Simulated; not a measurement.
The system is CrTe2.

```
Te Cr
1.0
     3.86326    0.00000    0.00000
    -1.93163    3.34568    0.00000
     0.00000    0.00000    6.19955
Te Cr
2 1
Direct
  0.66667 0.33333 0.74788
  0.33333 0.66667 0.25212
  0.00000 0.00000 0.50000
```

The cell is a database's computed one.

Base run:

| Property | Result |
| --- | --- |
| Program | unnamed code |
| Functional | PBEsol |
| Potentials or basis | built-in PAW |
| Cutoff | 420 eV (not typed: the program's choice for these potentials) |
| k mesh | 8 × 8 × 5 |
| Occupations | fermi-dirac, width 0.05 eV |
| Spin | collinear spin, ferromagnetic start |
| Starting moments | [0.0, 0.0, 4.5] μB |

Its results: band gap on the k mesh none (metal or under the smearing width); pressure -3.8 GPa; largest force 0.235 eV/Å.

Question: The run is repeated on the same cell with these changes: spin from collinear spin, ferromagnetic start to no spin polarisation. What comes out?

Answer: Band gap on the k mesh none (metal or under the smearing width); pressure -8.1 GPa; largest force 0.296 eV/Å.

Caveats: this functional lacks dispersion, which binds the layers, so the pressure and a relaxed spacing across them are unreliable; the PAW data sets come from PBE, with cores solved anew for the run's functional, which leaves a small shift of forces and pressure; a cell with one magnetic atom can't hold antiferromagnetic order, which such compounds often take (some runs).

Time and hardware: of two timed runs behind this (PBEsol single point; inputs of 3 atoms), the shorter needed 2.9 s of wall time and the longer 7.8 s, on 2 threads of Arm Neoverse V2. Launch command: `dft run input.yaml --threads 2 --pin off --max-ram 5632MiB --backend cpu --events-out ev --progress --plain --runs-dir out`. The hosts were shared, so the times are rough. The program was a development build.
